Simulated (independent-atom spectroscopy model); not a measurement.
# Electron backscattering and penetration of Pd₃Au

Material: Pd₃Au, density 13.729 g/cm³ (from a DFT-relaxed cell). Simulated by single-scattering Monte Carlo in a thick homogeneous target (6000 tracks per energy, so values carry statistical noise): Dirac partial-wave elastic cross sections of free atoms and continuous slowing down by the Joy-Luo formula, without straggling or secondary electrons. Tracks are followed down to 3 % of the beam energy or 100 eV, whichever is larger.

Beam tilt 45° from the normal.

| beam (keV) | backscatter coefficient | mean exit energy / beam energy | depth holding 99 % of tracks (nm) | median deposition depth (nm) | radius holding 90 % of exits (nm) |
| --- | --- | --- | --- | --- | --- |
| 10 | 0.51 | 0.78 | 230 | 59 | 130 |
| 15 | 0.51 | 0.78 | 420 | 110 | 230 |
| 20 | 0.52 | 0.79 | 660 | 180 | 370 |

Run: 1.2 s of CPU time on 1 thread of Intel(R) Xeon(R) Processor @ 2.60GHz (shared host), peak memory 0.87 GiB.
